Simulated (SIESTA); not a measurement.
Input of a SIESTA 5.4.2 run:

File CdO2.fdf:

```
SystemName                      CdO2
SystemLabel                     CdO2
NumberOfSpecies                 2
NumberOfAtoms                   6
%block ChemicalSpeciesLabel
  1  48 Cd
  2   8 O
%endblock ChemicalSpeciesLabel

LatticeConstant                 1.0 Ang
%block LatticeVectors
     2.7146700000    -5.9523170000     0.0000000000
     2.7146700000     5.9523170000     0.0000000000
    -2.4431500000     0.0000000000     2.7149080000
%endblock LatticeVectors
AtomicCoordinatesFormat         Fractional
%block AtomicCoordinatesAndAtomicSpecies
     0.1150620000     0.8234620000     0.9451220000  1  Cd
     0.8175580000     0.1123900000     0.9447370000  1  Cd
     0.2266500000     0.6989700000     0.4233330000  2  O
     0.6858910000     0.2077890000     0.4035310000  2  O
     0.6557140000     0.6602270000     0.8107240000  2  O
     0.0326560000     0.0307350000     0.6302130000  2  O
%endblock AtomicCoordinatesAndAtomicSpecies

%block kgrid.MonkhorstPack
    7   0   0  0.0
    0   7   0  0.0
    0   0  10  0.0
%endblock kgrid.MonkhorstPack
XC.Functional                   GGA
XC.Authors                      PBEsol
PAO.BasisSize                   DZP
PAO.EnergyShift                 0.003 Ry
Mesh.Cutoff                     800 Ry
OccupationFunction              FD
ElectronicTemperature           0.05 eV
MaxSCFIterations                120
SCF.MustConverge                false
SCF.Mixer.Method                Pulay
SCF.Mixer.Weight                0.25
SCF.Mixer.History               8
SCF.DM.Tolerance                5.0e-05
SCF.H.Tolerance                 1.0e-03 eV
WriteForces                     true
Charge.Mulliken                 end
%block PAO.Basis
  Cd 5
  n=4 0 2
    2.625 0.000
  n=5 0 2
    7.504 0.000
  n=4 1 2
    2.973 0.000
  n=5 1 1
    7.504
  n=4 2 2
    4.584 0.000
%endblock PAO.Basis
```

Potentials or basis: PseudoDojo 0.4 standard (PBEsol files), DZP (energy shift 0.003 Ry; two zetas on semicore shells).

Launch:

```sh
$ siesta < CdO2.fdf > CdO2.out 2>&1
```

Question: Estimate the pressure.

Answer: -7.3 GPa.

Question: Estimate the band gap on the k mesh.

Answer: None (metal or under the smearing width).

Question: Estimate the largest force.

Answer: 1.549 eV/Å.

Forces in eV/Å, atoms in the order of the input:
```
Cd  -0.272 -0.353 -0.056
Cd   0.369  0.223 -0.022
O   -0.223  0.256 -0.438
O    0.092 -0.002  0.206
O   -0.015 -0.266  1.526
O    0.051  0.141 -1.214
```

Caveat: the basis of atomic orbitals isn't converged, which shifts pressures, moduli and gaps.

Timing: the PBEsol single point behind this (6 atoms in its input) took 2.1 min of wall time on one thread of Arm Neoverse V2. The host was shared, so the time is rough.
